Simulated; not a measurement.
ZrO₂, one structure, two calculations

Cell: a COD entry whose atoms were relaxed with PBE, the cell held.

Space group Pca2_1 (No. 29); a = 5.2600, b = 5.0680, c = 5.0770 Å.

| site | Wyckoff | site symmetry | x | y | z |
| --- | --- | --- | --- | --- | --- |
| Zr | 4a | 1 | 0.9690 | 0.7329 | 0.7535 |
| O5 | 4a | 1 | 0.6315 | 0.9287 | 0.8894 |
| O9 | 4a | 1 | 0.7672 | 0.4610 | 0.0011 |

One atom of each set is listed.

First run. All values are calculated (DFT, PBE, plane waves and PAW, scalar-relativistic, 420 eV cutoff, Γ-centred 6×6×6 k-points, Fermi–Dirac smearing 0.02 eV), not measured.

```
site  V_zz (10²¹ V/m²)     η
  Zr              4.42  0.82
  O5             -2.53  0.65
  O9              2.09  0.23
```

Second run. The same atoms and settings, except that the functional is PBEsol.

Q: What does the second run give?

A: 

```csv
site,V_zz,η,change of V_zz
Zr,4.42,0.82,0.00
O5,-2.40,0.74,+0.13
O9,2.09,0.22,0.00
```

The largest change of V_zz is on O5, from -2.53 to -2.40. In per cent, |V_zz| changes by 0 on Zr, -5 to 0 on O (all sites that start above 0.5).

Without spin–orbit coupling (the program notes it for Zr) the gradients can shift by some per cent, and by up to a factor of two, as the program warns.
For the first run: At this cell the PBE pressure is 6 GPa, so with PBE the cell would grow if it were relaxed.

Of two timed runs behind this (inputs of 12 atoms), the shorter took 5.2 s of wall time and the longer 15 s, on 4 threads of AMD EPYC 9R45 (Zen 5). Launch command: `dft run input.yaml --threads 4 --pin off --max-ram 8192MiB --backend cpu --events-out ev --progress --plain --runs-dir out`. The hosts were shared, so the times are rough. The program was a development build.
